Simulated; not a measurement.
The system is LaSb.

```
La Sb
1.0
     0.00000    3.24500    3.24500
     3.24500    0.00000    3.24500
     3.24500    3.24500    0.00000
La Sb
1 1
Cartesian
  0.0000 0.0000 0.0000
  3.2450 3.2450 3.2450
```

| Item | Value |
| --- | --- |
| Program | unnamed code |
| Task | relaxation of cell and atoms |
| Functional | r2SCAN |
| Potentials or basis | built-in PAW |
| Cutoff | 500 eV (not typed: the program's choice for these potentials) |
| k mesh | 7 × 7 × 7 |
| Occupations | fermi-dirac, width 0.05 eV |
| Spin | no spin polarisation |
| Hubbard terms | La f U = 8 eV |

At the start: volume 34.17 Å³/atom.

Task: Where does the relaxation end?

Result: It ends after 5 steps and the volume is 35.71 Å³/atom (+4.5 %); space group Fm-3m (No. 225, to 0.05 Å).

Step by step:
```csv
step,energy change (eV),largest force (eV/Å),volume (Å³)
1,0.0000,0.0000,68.34
2,-0.0101,0.0000,73.88
3,-0.0239,0.0000,71.59
4,-0.0240,0.0000,71.41
5,-0.0244,0.0000,71.41
```

Final structure:
```xyz
2
Lattice="0.0000 3.2929 3.2929 3.2929 0.0000 3.2929 3.2929 3.2929 0.0000" Properties=species:S:1:pos:R:3 pbc="T T T"
La    0.0000    0.0000    0.0000
Sb    3.2929    3.2929    3.2929
```

Caveat: the magnetic or orbital state may not be the lowest; the plane-wave basis is chosen anew once the cell has moved, so the energies of steps on either side of that aren't comparable; U without spin polarisation on a metal has little footing; the PAW data sets come from PBE, with cores solved anew for the run's functional, which leaves a small shift of forces and pressure; the U is typed as a test and isn't derived for this compound.

Time and hardware: the r2SCAN+U cell relaxation behind this (2 atoms in its input) took 16 s on 2 threads of Arm Neoverse V1, with a peak memory of 0.6 GiB. Command: `dft run input.yaml --threads 2 --pin off --max-ram 5632MiB --backend cpu --events-out ev --progress --plain --runs-dir out`. The host was shared with other jobs. The program was a development build.
